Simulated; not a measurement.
## GaP under changes of volume

One of the cells (20.240 Å³/atom); the others are scaled copies at fixed shape and fractional positions:

```xyz
2
Lattice="0.0000 2.7252 2.7252 2.7252 0.0000 2.7252 2.7252 2.7252 0.0000" Properties=species:S:1:pos:R:3 pbc="T T T"
Ga    0.0000    0.0000    0.0000
P     4.0879    4.0879    4.0879
```

```yaml
Program: an electronic-structure code
Functional: r2SCAN
Potentials_or_basis: all-electron LAPW, scalar-relativistic
Cutoff: 278 eV (chosen from the basis error)
Basis_error_allowed: 0.001 eV/atom
k_mesh: 8 × 8 × 8
Occupations: fermi-dirac, width 0.05 eV
Spin: no spin polarisation
```

| volume (Å³/atom) | energy over the lowest point (meV/atom) | pressure (GPa) | gap on the mesh (eV) |
| --- | --- | --- | --- |
| 19.026 | 22.88 | 6.3 | 1.77 |
| 19.431 | 9.91 | 4.0 | 1.82 |
| 19.836 | 2.48 | 1.9 | 1.87 |
| 20.240 | 0.00 | 0.1 | 1.90 |
| 20.645 | ? | ? | ? |
| 21.050 | 7.97 | -3.1 | 1.92 |
| 21.455 | 17.55 | -4.4 | 1.85 |

Problem. What does the run at 20.645 Å³/atom give?

Solution. Energy over the lowest point 1.99 meV/atom; pressure -1.6 GPa; gap on the mesh 1.93 eV.

Worked out: A Birch-Murnaghan fit of order 3 (a polynomial in V^(-2/3)) to the other rows has its minimum at 20.26 Å³/atom with B0 = V·E''(V) = 88 GPa and B' = 4.4. It gives 1.98 meV/atom at 20.645 Å³/atom, against the run's 1.99, and -dE/dV = -1.6 GPa, against -1.6. A parabola through the other rows of the gap, of slope -0.169 eV per unit of ln V there, gives 1.91 eV, against the run's 1.93.

Energies are extrapolated to zero smearing.

A mesh can miss the band edges. Spin-orbit coupling on Ga is left out.

Cost: 7 timed runs behind this (r2SCAN single point; inputs of 2 atoms) needed 13 to 14 s of wall time each (median 14 s), on one thread of Arm Neoverse V1. Launch command: `dft run input.yaml --threads 1 --pin off --max-ram 3072MiB --backend cpu --events-out ev --progress --plain --runs-dir out`. The hosts were shared, so the times are rough. The program was a development build.
